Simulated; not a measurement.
Does relaxation matter for the field gradients of CaMg₆ZnO₈?

Start: a computed structure from the Materials Project (it need not be an observed phase).

Space group P4/mmm (No. 123); a = 4.3925, c = 8.6304 Å.

```
site  Wyckoff  site symmetry       x       y       z
  Ca       1a          4/mmm  0.0000  0.0000  0.0000
 Mg2       1c          4/mmm  0.5000  0.5000  0.0000
 Mg3       1d          4/mmm  0.5000  0.5000  0.5000
 Mg4       4i           2mm.  0.0000  0.5000  0.2569
  Zn       1b          4/mmm  0.0000  0.0000  0.5000
  O9       2g            4mm  0.0000  0.0000  0.2627
 O11       2h            4mm  0.5000  0.5000  0.2506
 O13       2f           mmm.  0.0000  0.5000  0.0000
 O14       2e           mmm.  0.0000  0.5000  0.5000
```

One atom of each set is listed.

Computed with an electronic-structure code: DFT, PBE, plane waves and PAW, scalar-relativistic, 420 eV cutoff, Γ-centred 5×5×3 k-points, Fermi–Dirac smearing 0.02 eV.

The largest force at the start is 0.038 eV/Å. Relaxing the ions at fixed cell moves them by 0.006 Å at most (atom 12, O) and 0.003 Å rms.

```json
{"site": "Ca", "moved (Å)": "0.000", "first shell before": "6 O at 2.20–2.27 Å", "first shell after": "6 O at 2.20–2.27 Å", "V_zz before (10²¹ V/m²)": "3.27", "η before": "0.00"}
{"site": "Mg2", "moved (Å)": "0.000", "first shell before": "6 O at 2.16–2.20 Å", "first shell after": "6 O at 2.17–2.20 Å", "V_zz before (10²¹ V/m²)": "-0.28", "η before": "0.00"}
{"site": "Mg3", "moved (Å)": "0.000", "first shell before": "6 O at 2.15–2.20 Å", "first shell after": "6 O at 2.15–2.20 Å", "V_zz before (10²¹ V/m²)": "-0.42", "η before": "0.00"}
{"site": "Mg4", "moved (Å)": "0.005", "first shell before": "6 O at 2.10–2.22 Å", "first shell after": "6 O at 2.09–2.22 Å", "V_zz before (10²¹ V/m²)": "-0.48", "η before": "0.13"}
{"site": "Zn", "moved (Å)": "0.000", "first shell before": "6 O at 2.05–2.20 Å", "first shell after": "6 O at 2.05–2.20 Å", "V_zz before (10²¹ V/m²)": "-5.09", "η before": "0.00"}
{"site": "O9", "moved (Å)": "0.003", "first shell before": "1 Zn at 2.05 Å, 4 Mg at 2.20 Å, 1 Ca at 2.27 Å", "first shell after": "1 Zn at 2.05 Å, 4 Mg at 2.20 Å, 1 Ca at 2.27 Å", "V_zz before (10²¹ V/m²)": "0.083", "η before": "0.00"}
{"site": "O11", "moved (Å)": "0.006", "first shell before": "6 Mg at 2.15–2.20 Å", "first shell after": "6 Mg at 2.15–2.20 Å", "V_zz before (10²¹ V/m²)": "-0.25", "η before": "0.00"}
{"site": "O13", "moved (Å)": "0.000", "first shell before": "2 Ca at 2.20 Å, 4 Mg at 2.20–2.22 Å", "first shell after": "2 Ca at 2.20 Å, 4 Mg at 2.20–2.22 Å", "V_zz before (10²¹ V/m²)": "-5.47", "η before": "0.11"}
{"site": "O14", "moved (Å)": "0.000", "first shell before": "4 Mg at 2.10–2.20 Å, 2 Zn at 2.20 Å", "first shell after": "4 Mg at 2.09–2.20 Å, 2 Zn at 2.20 Å", "V_zz before (10²¹ V/m²)": "2.38", "η before": "0.39"}
```

(1) How do the gradients change?

## Answers

(1) 

```tsv
site	V_zz after	η after	change of V_zz
Ca	3.36	0.00	+0.09
Mg2	-0.22	0.00	+0.06
Mg3	-0.49	0.00	-0.07
Mg4	-0.48	0.13	0.00
Zn	-5.20	0.00	-0.11
O9	0.12	0.00	+0.03
O11	-0.25	0.00	0.00
O13	-5.50	0.11	-0.03
O14	2.38	0.40	0.00
```

The largest change of V_zz is on Zn, from -5.09 to -5.20. In per cent, |V_zz| changes by +3 on Ca, +2 on Zn, 0 to +1 on O (all sites that start above 0.5).

Time and hardware: of two timed runs behind this (inputs of 16 atoms), the shorter took 18 s of wall time and the longer 32 s, on one thread of Arm Neoverse V1. Launch command: `dft run input.yaml --threads 1 --pin off --max-ram 2560MiB --backend cpu --events-out ev --progress --plain --runs-dir out`. The hosts were shared with other jobs. The program was a development build.
